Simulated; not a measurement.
## How the vibrations of YAu change with volume

Theory: DFT LDA, scalar-relativistic, plane waves, PAW. Settings: 420 eV plane-wave cutoff, Γ-centred 12×12×12 mesh, Fermi-Dirac smearing of 0.15 eV. No spin polarisation. Phonons by linear response, acoustic sum rule imposed.

The cell, relaxed at this level:
```
Y Au
1.0
     3.51473    0.00000    0.00000
     0.00000    3.51473    0.00000
     0.00000    0.00000    3.51473
Y Au
1 1
Cartesian
  1.7574 1.7574 1.7574
  0.0000 0.0000 0.0000
```

In a metal, frequencies depend on the k mesh and the smearing, soft modes most. Spin–orbit coupling is left out, which can shift energies with elements as heavy as these.

Cells at 0.98 and 1.02 times the equilibrium volume were relaxed in shape and atoms as far as symmetry leaves them free; γ = −d ln ν / d ln V, modes matched by rank.

Question: Give the optical frequencies at Γ (cm⁻¹) at the three volumes and the mode Grüneisen parameters.

Answer:
| 0.98 V | V | 1.02 V | γ | degeneracy |
| --- | --- | --- | --- | --- |
| 117 | 110 | 103 | 3.25 | 3 |

Question: What pressures hold the two strained cells, and what bulk modulus follows?

Answer: 2.20 GPa at 0.98 V and -1.97 GPa at 1.02 V, so B = −dP/d ln V ≈ 104 GPa.

Wall time of the runs, where recorded: LDA single point (2 runs, 2 atoms), 3.1 to 4.5 s each; LDA cell relaxation (2 atoms), 15 s; LDA phonon run (3 runs), 40 to 42 s each. They ran on one thread of Arm Neoverse V1. The times give a sense of scale, and aren't a controlled comparison. The hosts were shared, so the times are rough. The program was a development build.
